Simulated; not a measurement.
Crystal: SiO2.

```xyz
9
Lattice="4.9166 0.0000 0.0000 -2.4583 4.2579 0.0000 0.0000 0.0000 5.4316" Properties=species:S:1:pos:R:3 pbc="T T T"
Si    2.3049    0.0000    3.6211
Si    1.3058    2.2618    0.0000
Si   -1.1524    1.9961    1.8105
O     3.2409    0.6154    2.4561
O     2.7632    2.4989    0.6455
O     1.3708    1.1435    4.2666
O     0.3049    1.7589    1.1650
O     0.7826    3.6424    4.7861
O    -1.0875    3.1144    2.9756
```

The cell comes from a database or a generator and needn't be the stable form of this composition.

Base run:

```yaml
Program: an electronic-structure code
Functional: LDA
Potentials_or_basis: built-in PAW
Cutoff: 420 eV
Density_cutoff: 1680 eV
k_mesh: 6 × 6 × 6
Occupations: fixed
Spin: no spin polarisation
```

Its results: band gap on the k mesh 5.71 eV, indirect (least direct gap 6.02 eV); pressure -1.9 GPa; largest force 0.057 eV/Å.

**Question.** The run is repeated on the same cell with these changes: functional from LDA to r2SCAN; cutoff from 420 eV to 500 eV; density cutoff from 1680 eV to 2000 eV; level from lda to r2scan. What comes out?

**Answer.** Band gap on the k mesh 6.60 eV, indirect (least direct gap 6.90 eV); pressure 0.1 GPa; largest force 0.034 eV/Å.

Caveats: the PAW data sets come from PBE, with cores solved anew for the run's functional, which leaves a small shift of forces and pressure.

Not every run made on this cell is shown here.

Wall-clock times with 9 atoms in the input: LDA band structure, 5 s; r2SCAN band structure, 10 s. They ran on 2 threads of AMD EPYC 7R13 (Zen 3). Launch command: `dft run input.yaml --threads 2 --pin off --max-ram 18432MiB --backend cpu --events-out ev --progress --plain --runs-dir out`. Each time covers all that its run computed. The hosts were shared with other jobs. The program was a development build.
